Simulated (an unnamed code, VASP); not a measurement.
# Cross-check of Ba3SnS4 between VASP and the unnamed code, part 2 of 2

Aim: how closely do two programs agree when they are given the same cell, functional and k mesh? The cell is taken from a series of runs on this material, whose earlier steps may have relaxed, scaled, displaced or heated it; both programs get it as it stands.

VASP 6.6.1 and the unnamed code.

So far. Step 2 (VASP: single point, HSE06): The run ends at a pressure of -3.22 GPa.

## 3. The unnamed code: single point, HSE06

Level of this step: the unnamed code beside VASP: Kohn-Sham DFT, plane waves, HSE06 (unnamed code).

Unnamed-code runs on PAW files that the input asks for by source.

The same cell, functional and mesh now go to the unnamed code, which takes its cutoff from its data sets.

input.yaml

```yaml
crystal:
  lattice:
    - [0.0, 6.332577, 0.0]
    - [0.0, 0.0, 6.332577]
    - [7.932577, 0.0, 0.0]
  atoms:
    - { symbol: Ba, position: [0.0, 0.5, 0.9495750246] }
    - { symbol: Ba, position: [0.5, 0.0, 0.9495750246] }
    - { symbol: Ba, position: [0.0, 0.0, 0.4495750246] }
    - { symbol: Sn, position: [0.5, 0.5, 0.4495750246] }
    - { symbol: S, position: [0.0, 0.0, 0.9495750246] }
    - { symbol: S, position: [0.5, 0.0, 0.4495750246] }
    - { symbol: S, position: [0.0, 0.5, 0.4495750246] }
    - { symbol: S, position: [0.5, 0.5, 0.9495750246] }
kpoints:
  mp_grid: { grid: [2, 2, 2] }
hamiltonian:
  xc: hse06
  pseudopotentials: { kind: paw, source: dft }
scf:
  occupations: { method: fixed }
  n_extra_bands: 6
  convergence: { dr2_threshold: 1.0e-09 }
output:
  eigenvalues: true
```

Run with:

```bash
$ dft run input.yaml --threads 8 --pin off --max-ram 18432MiB --backend cpu --events-out ev --progress --plain --runs-dir out
```

Numbers of over 12 decimals in the logs are rounded to 6 here.

The program printed:

```text
scf.n_extra_bands = 6 over 38 filled bands (N_el = 76.0): the run solves 44 bands
Engine: dft, aarch64-unknown-linux-gnu
Pseudopotentials: kind: paw
Pseudopotential: Ba, paw, valence charge 10, recommended cutoff 300 eV (normal), Ba.paw
Pseudopotential: Sn, paw, valence charge 22, recommended cutoff 640 eV (normal), Sn.paw
Pseudopotential: S, paw, valence charge 6, recommended cutoff 510 eV (normal), S.paw
Functional definition: HSE06
  parameter a = 0.25
  parameter omega = 0.11/bohr
  exchange = pbe_x - a*pbe_x_sr(omega) + a*exact_x_sr(omega)
  correlation = pbe_c
davidson cushion auto → on  (no smearing: the cushion is to keep the highest requested band from converging to the state above it; pin scf.eigensolver.cushion to override)
Crystal: 8 atoms, lattice volume = 318.108 Å³
Basis set: ecut = 640 eV, 11665 PW (Γ)
Bands: 44, of which v1, the nominal top of the filled ones, is band 38 counted from 1 (37 counted from 0)
Symmetry: 16 space group operations
Space group: P4/mmm (ITA 123), of the structure as read, at distance tolerance 6.8e-5 Å
k-points: 6 of 8
Non-local potential: Ba, projectors of the file, l = 0: 3, l = 1: 2, l = 2: 2, l = 3: 2
Non-local potential: Sn, projectors of the file, l = 0: 3, l = 1: 3, l = 2: 3, l = 3: 2
Non-local potential: S, projectors of the file, l = 0: 2, l = 1: 2, l = 2: 2
PAW form: soft (Blöchl's): semilocal exchange-correlation on the pseudo side does not see the compensation charge
PAW frozen core: Ba, regenerated for the run's functional, and the local potential with it (the file was generated under x = pbe(κ = 0.804, μ = 0.219515), c = pbe(β = 0.066725))
PAW frozen core: Sn, regenerated for the run's functional, and the local potential with it (the file was generated under x = pbe(κ = 0.804, μ = 0.219515), c = pbe(β = 0.066725))
PAW frozen core: S, regenerated for the run's functional, and the local potential with it (the file was generated under x = pbe(κ = 0.804, μ = 0.219515), c = pbe(β = 0.066725))
PAW one-centre angular grid: Ba, 194 points (default); XC on 64 Gauss nodes
PAW one-centre angular grid: Sn, 590 points (default); XC on 96 Gauss nodes
PAW one-centre angular grid: S, 110 points (default); XC on 64 Gauss nodes
Initial density: superposition of atomic densities (chi_scale 0.1, normalization cell, long waves kept (reshape's long-wave potential 0.06 eV rms))
Initial wavefunctions: pseudopotential atomic-orbital guess
Functional: x = pbe(κ = 0.804, μ = 0.219515), c = pbe(β = 0.066725), warm-up for x = pbe(κ = 0.804, μ = 0.219515) + 0.25 (exact − pbe) at short range (hse, ω = 0.207870 Å⁻¹), c = pbe(β = 0.066725); HSE06 as pw.x's `hse` composes it (authors' and Libxc's form: `xc: wpbeh`)
SCF iter   1: F=—  HF=-31149.735649 eV  |F-HF|=—  |Δ(HF+E_count)|=         —  Δρ=3.80e-2  dr2=7.15e0  ethr=1.00e-1  ⟨swp⟩=7.0  Hψ=776  notcnv=0
preconditioner: auto → none  [insulator: Δε(μ)=0.684 eV  Ē_g=4.956 eV  n_scr=56 (ndim 8)  ℏωp=10.6 eV  f_vac=0.001]
SCF iter   2: F=—  HF=-31147.580309 eV  |F-HF|=—  |Δ(HF+E_count)|=    2.16e0  Δρ=2.03e-2  dr2=9.39e-1  ethr=9.40e-3  ⟨swp⟩=8.0  Hψ=806  notcnv=0  defer=1
SCF iter   3: F=—  HF=-31147.433759 eV  |F-HF|=—  |Δ(HF+E_count)|=   1.47e-1  Δρ=8.40e-3  dr2=2.34e-1  ethr=1.24e-3  ⟨swp⟩=5.5  Hψ=772  notcnv=0  defer=5
iter 4 solved again at ethr=2.39e-5 eV; its pass at ethr=3.08e-4 eV (dr2=1.82e-2 eV) is discarded
SCF iter   4: F=—  HF=-31147.408645 eV  |F-HF|=—  |Δ(HF+E_count)|=   2.51e-2  Δρ=2.90e-3  dr2=1.82e-2  ethr=2.39e-5  ⟨swp⟩=7.0  Hψ=1439  notcnv=0  defer=5
SCF iter   5: F=—  HF=-31147.414219 eV  |F-HF|=—  |Δ(HF+E_count)|=   5.57e-3  Δρ=1.18e-3  dr2=9.44e-3  ethr=2.39e-5  ⟨swp⟩=5.3  Hψ=764  notcnv=0  defer=3
SCF iter   6: F=—  HF=-31147.412311 eV  |F-HF|=—  |Δ(HF+E_count)|=   1.91e-3  Δρ=2.30e-4  dr2=2.25e-4  ethr=1.24e-5  ⟨swp⟩=3.3  Hψ=683  notcnv=0  defer=3
SCF iter   7: F=—  HF=-31147.412627 eV  |F-HF|=—  |Δ(HF+E_count)|=   3.16e-4  Δρ=1.44e-4  dr2=5.00e-5  ethr=2.97e-7  ⟨swp⟩=10.2  Hψ=1223  notcnv=1  defer=2
SCF iter   8: F=-31147.412635 eV  HF=-31147.412646 eV  |F-HF|=1.09e-5  |Δ(HF+E_count)|=   1.99e-5  Δρ=6.45e-5  dr2=2.01e-5  ethr=6.59e-8  ⟨swp⟩=6.7  Hψ=813  notcnv=0
SCF 1 stopped early in 8 iterations: F = -31147.412635 eV  dr2 = 2.01e-5
  greatest PAW one-centre occupation: 1.000 electrons in one spin orbital (limit 2), on the Sn atom at site 3 (counted from 0), in its partial waves of l = 0
Initial density: handed on by an earlier stage of this run
Initial wavefunctions: those handed on with the density
Functional: x = pbe(κ = 0.804, μ = 0.219515) + 0.25 (exact − pbe) at short range (hse, ω = 0.207870 Å⁻¹), c = pbe(β = 0.066725); HSE06 as pw.x's `hse` composes it (authors' and Libxc's form: `xc: wpbeh`)
Exchange kernel: α = 0.2500, screened, ω = 0.2079 Å⁻¹, Wigner–Seitz truncation, v(0) = 1007.6099 eV·Å³, q-mesh 2×2×2, nearest image of the exchange supercell L = 12.67 Å, pair-density grid 54×54×72, without the augmentation charges, whose exchange is taken in its separable form by FFT convolution over the k-point mesh (the finest that the files' search goes to), smooth part of the exact exchange by density-matrix convolution
Frozen-core exchange: fock
SCF iter   1: F=—  HF=-31168.715978 eV  |F-HF|=—  |Δ(HF+E_count)|=         —  Δρ=3.54e-3  dr2=7.82e-2  ethr=2.64e-7  ⟨swp⟩=11.7  Hψ=2070  notcnv=0
preconditioner: auto → none  [insulator: Δε(μ)=1.190 eV  Ē_g=10.731 eV  n_scr=56 (ndim 8)  ℏωp=15.0 eV  f_vac=0.043]
[...]
SCF iter   4: F=—  HF=-31168.707858 eV  |F-HF|=—  |Δ(HF+E_count)|=   1.04e-3  Δρ=1.27e-4  dr2=8.03e-5  ethr=2.64e-7  ⟨swp⟩=5.2  Hψ=916  notcnv=0
SCF iter   5: F=—  HF=-31168.708216 eV  |F-HF|=—  |Δ(HF+E_count)|=   3.59e-4  Δρ=1.17e-4  dr2=8.51e-5  ethr=6.25e-8  ⟨swp⟩=5.0  Hψ=885  notcnv=0
SCF iter   6: F=-31168.708191 eV  HF=-31168.708192 eV  |F-HF|=6.72e-7  |Δ(HF+E_count)|=   2.48e-5  Δρ=1.40e-5  dr2=1.87e-6  ethr=6.25e-8  ⟨swp⟩=3.3  Hψ=708  notcnv=0
SCF 2 stopped early in 6 iterations: F = -31168.708191 eV  dr2 = 1.87e-6
hybrid outer 1: dexx = +2.310e-2 eV, tail = 1.79e-5 eV
Exchange kernel: α = 0.2500, screened, ω = 0.2079 Å⁻¹, Wigner–Seitz truncation, v(0) = 1007.6099 eV·Å³, q-mesh 2×2×2, nearest image of the exchange supercell L = 12.67 Å, pair-density grid 54×54×72, without the augmentation charges, whose exchange is taken in its separable form by FFT convolution over the k-point mesh (the finest that the files' search goes to), smooth part of the exact exchange by density-matrix convolution
Frozen-core exchange: fock
SCF iter   1: F=—  HF=-31168.708144 eV  |F-HF|=—  |Δ(HF+E_count)|=         —  Δρ=2.12e-5  dr2=1.91e-6  ethr=1.18e-7  ⟨swp⟩=3.2  Hψ=601  notcnv=0
preconditioner: auto → none  [insulator: Δε(μ)=1.107 eV  Ē_g=10.701 eV  n_scr=56 (ndim 8)  ℏωp=15.0 eV  f_vac=0.050]
iter 2 solved again at ethr=2.16e-10 eV; its pass at ethr=2.31e-9 eV (dr2=1.64e-7 eV) is discarded
SCF iter   2: F=—  HF=-31168.708145 eV  |F-HF|=—  |Δ(HF+E_count)|=   7.35e-7  Δρ=1.29e-5  dr2=2.32e-7  ethr=2.16e-10  ⟨swp⟩=2.3  Hψ=1638  notcnv=0
SCF iter   3: F=—  HF=-31168.708146 eV  |F-HF|=—  |Δ(HF+E_count)|=   5.50e-7  Δρ=6.64e-6  dr2=1.45e-7  ethr=2.15e-10  ⟨swp⟩=5.5  Hψ=788  notcnv=0
SCF iter   4: F=—  HF=-31168.708146 eV  |F-HF|=—  |Δ(HF+E_count)|=   4.08e-8  Δρ=1.82e-6  dr2=5.86e-9  ethr=1.85e-10  ⟨swp⟩=3.0  Hψ=684  notcnv=0
SCF iter   5: F=—  HF=-31168.708146 eV  |F-HF|=—  |Δ(HF+E_count)|=   2.84e-8  Δρ=8.10e-7  dr2=2.61e-9  ethr=5.17e-12 (applied; sched 4.46e-12)  ⟨swp⟩=6.5  Hψ=1050  notcnv=0  defer=1
SCF iter   6: F=-31168.708146 eV  HF=-31168.708146 eV  |F-HF|=2.80e-10  |Δ(HF+E_count)|=  7.02e-10  Δρ=4.30e-7  dr2=7.71e-10  ethr=3.38e-12 (applied; sched 3.33e-12)  ⟨swp⟩=3.2  Hψ=672  notcnv=0
SCF 3 converged in 6 iterations: F = -31168.708146 eV  dr2 = 7.71e-10
hybrid outer 2: dexx = +7.308e-7 eV, tail = 3.96e-9 eV, Δε = 3.39e-3 eV (about 5.20e-5 eV left of the loop's levels)
hybrid SCF converged: 2 outer / 12 inner (+8 warm-up), last move |dexx| = 7.31e-7 eV, tail = 3.96e-9 eV
Stability not checked: this state was not tested for a lower state beside it, because the functional holds exact exchange (a hybrid, or Hartree-Fock), whose exchange loop this test does not read (fock_operator; see scf.lower_state_search)
Free energy (F): -31168.708146 eV
Frozen-core exchange: fock
Harris-Foulkes:  -31168.708146 eV  (|F-HF|=2.80e-10)
Internal energy: -31168.708146 eV  (E = F + TS)
E sigma→0 (E₀):  -31168.708146 eV
Fermi energy:    3.949398 eV
--- Per-component energies (eV) ---
  E_band       = -1304.033297
  E_kinetic    = 1869.356096
  E_local      = -8804.251795  (includes V_loc(G=0)·N_el)
  E_nonlocal   = 724.591732
  E_hartree    = 3408.511157
  E_xc         = -1324.979555
  E_vxc        = -985.587059  (∫ρ·V_xc dr)
  E_exx        = -204.436765  (= α·E_x^exact, valence–valence)
  E_paw        = -21972.335814  (= ΣΔE_a)
  E_vpaw       = -516.291677  (= ΣTr[D̂ρ^β])
  E_aug_tail   = 0.000013  (compensation charges beyond the density's cutoff)
  E_ewald      = -4863.697002
  E_core_change = -1.466212  (= ΣΔE_core)
  E_smearing   = -0.000000  (= −TS)
  E_closure    = 0.000000  (closes the sum)
  Σ components = -31168.708146   (vs F -31168.708146, Δ=0.00e0)
--- Band table (eV; the first three rows and the last of 6) ---
  k-point 0: bands = [... 34 lower, 3.2478, 3.3176, 3.4397, 3.4397, 6.8809, 7.0186, 7.0549, 7.1018, ... 2 higher]
  k-point 1: bands = [... 34 lower, 3.2234, 3.2400, 3.4213, 3.4213, 6.0565, 7.1124, 7.9607, 7.9607, ... 2 higher]
  k-point 2: bands = [... 34 lower, 3.0993, 3.1531, 3.2236, 3.6105, 6.1898, 6.5551, 7.5823, 7.7879, ... 2 higher]
  k-point 5: bands = [... 34 lower, 2.6510, 2.8966, 3.0401, 3.9494, 5.0553, 5.7609, 5.7609, 9.2910, ... 2 higher]
```

Elapsed: 35 s, on 8 threads of Arm Neoverse V2, shared host; peak memory 9 GiB.

In the SCF lines HF is the Harris–Foulkes energy and dr2 the Hartree energy of the density residual, in eV; the loop may stop once dr2 is under the threshold and the program's other checks hold. Hψ counts applications of the Hamiltonian.

## 4. Comparison

Known differences besides the potentials themselves: exact exchange at q = 0 is treated differently, which shows on coarse meshes; VASP keeps PBE cores, the unnamed code makes them for the functional; fixed occupations in the unnamed code, narrow Gaussian smearing in VASP; the data sets hold 76 valence electrons in the unnamed code (on PAW files that the input asks for by source) and 68 in VASP; the cutoff is 640 eV in the unnamed code and 400 eV in VASP; VASP takes a coarser grid for exact exchange (PRECFOCK = Fast). Total energies have different zeros and are not compared.

Compared:

```
              quantity  unnamed  VASP  difference
gap on the k mesh (eV)   1.106  1.115      -0.009
```

A gap on the mesh is an upper bound, since the band edges may lie between its points.

## 5. Summary of results

```json
{"difference in gap on the k mesh (single point, HSE06)": "-0.0089 eV"}
```

**Reading.** The difference in gap on the k mesh is -0.0089 eV (single point, HSE06), within the 0.08 eV picked in this series as the mark of a large difference. The data sets hold unlike numbers of valence electrons (76 in the unnamed code and 68 in VASP), so part of the differences may come from the potentials. How closely two codes agree says nothing of how well the functional describes the real material.

[Lines on the potential files, build, host, timing and source positions are cut from VASP's logs without a mark.]

[Logs are printed without paths, hosts, clocks, repeated set-up lines and the standing remarks that a program may print on its own settings, such as how far it seeks lower states.]

[Hosts, paths, dates, database ids (printed as entryN), source tags and the programs' standing remarks are cut or masked in the printed files.]

[VASP runs that did not converge can be left out without a line of their own.]
